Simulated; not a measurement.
Crystal: Fe.

```
Fe
1.0
     0.02466    1.74032    1.76881
     1.76939    0.00758    1.78590
     1.79126    1.77927   -0.01429
Fe
1
Direct
  0.00000 0.00000 0.00000
```

This isn't the form of Fe at room conditions, which is bcc.

The cell isn't the ideal one: cell sheared at random, sigma 0.01, atoms nudged by 0.01 Å.

Alike in all runs: program unnamed; functional PBE; potentials or basis built-in PAW; cutoff 420 eV (not typed: the program's choice for these potentials); k mesh 11 × 11 × 11; occupations fermi-dirac, width 0.05 eV.

Q: Only the start or the spin constraint differs. Which run ends lowest in energy?
A. collinear spin, ferromagnetic start of up to 2.2 μB; fixed moment 2.2
B. collinear spin, ferromagnetic start of up to 3 μB; fixed moment 3
C. collinear spin, ferromagnetic start of up to 3.8 μB; fixed moment 3.8
D. collinear spin, ferromagnetic start of up to 1.5 μB; fixed moment 1.5
E. collinear spin, program default start; fixed moment 0
F. collinear spin, ferromagnetic start of up to 0.8 μB; fixed moment 0.8

A: D.

```csv
start,free energy over the lowest (meV/atom),net moment (μB),site or absolute moments (μB),gap
"collinear spin, ferromagnetic start of up to 6 μB; fixed moment 6",12268.8,6.00,Fe +5.00,-
"collinear spin, ferromagnetic start of up to 4.5 μB; fixed moment 4.5",4050.0,4.50,Fe +4.01,-
"collinear spin, ferromagnetic start of up to 1.5 μB; fixed moment 1.5",0.0,1.50,Fe +1.52,-
"collinear spin, ferromagnetic start of up to 0.8 μB; fixed moment 0.8",9.0,0.80,Fe +0.81,-
"collinear spin, ferromagnetic start of up to 3 μB; fixed moment 3",254.3,3.00,Fe +2.94,-
"collinear spin, ferromagnetic start of up to 3.8 μB; fixed moment 3.8",1585.8,3.80,Fe +3.52,-
"collinear spin, ferromagnetic start of up to 2.2 μB; fixed moment 2.2",22.3,2.20,Fe +2.22,-
"collinear spin, program default start; fixed moment 0",45.5,0.00,-,-
```

All polarised runs hold their moment fixed, so the table maps the energy against it. A still lower state may exist.

Caveats: the total moment is fixed, so each spin has its own Fermi level.

Time and hardware: 8 timed runs behind this (PBE single point) took 2 to 4.5 s of wall time each (median 3 s), on 2 threads of AMD EPYC 9B45 (Zen 5). Launch command: `dft run input.yaml --threads 2 --pin off --max-ram 5632MiB --backend cpu --events-out ev --progress --plain --runs-dir out`. The hosts were shared, so the times are rough. The program was a development build.
